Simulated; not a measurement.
The system is TiAs.

```
As Ti
1.0
     3.68019    0.00000    0.00000
    -1.84009    3.18714    0.00000
     0.00000    0.00000    6.02367
As Ti
2 2
Cartesian
  0.0000 2.1248 1.5059
  1.8401 1.0624 4.5178
  0.0000 0.0000 0.0000
  0.0000 0.0000 3.0118
```

The cell is a database's computed one.

- Program: an electronic-structure code
- Task: relaxation of cell and atoms
- Functional: RPBE
- Potentials or basis: built-in PAW
- Cutoff: 420 eV (not typed: the program's choice for these potentials)
- k mesh: 8 × 8 × 5
- Occupations: fermi-dirac, width 0.05 eV
- Spin: no spin polarisation

At the start: volume 17.66 Å³/atom.

Question: Where does the relaxation end?

Answer: It ends after 5 steps and the volume is 18.20 Å³/atom (+3.0 %); space group P6_3/mmc (No. 194, to 0.05 Å).

Step by step:
```csv
step,energy change (eV),largest force (eV/Å),volume (Å³)
1,0.0000,0.0000,70.65
2,-0.0265,0.0000,73.71
3,-0.0311,0.0000,72.86
4,-0.0311,0.0000,72.80
5,-0.0314,0.0000,72.80
```

Final structure:
```
As Ti
1.0
     3.69138    0.00000    0.00000
    -1.84569    3.19683    0.00000
     0.00000    0.00000    6.16897
As Ti
2 2
Direct
  0.33333 0.66667 0.25000
  0.66667 0.33333 0.75000
  0.00000 0.00000 0.00000
  0.00000 0.00000 0.50000
```

Caveat: the plane-wave basis is chosen anew once the cell has moved, so the energies of steps on either side of that aren't comparable; the PAW data sets come from PBE, with cores solved anew for the run's functional, which leaves a small shift of forces and pressure.

Time and hardware: the RPBE cell relaxation behind this (4 atoms in its input) took 9.6 s on 2 threads of AMD EPYC 7R43 (Zen 3), with a peak memory of 0.46 GiB. Launch command: `dft run input.yaml --threads 2 --pin off --max-ram 5632MiB --backend cpu --events-out ev --progress --plain --runs-dir out`. The host was shared, and the program was a development build.
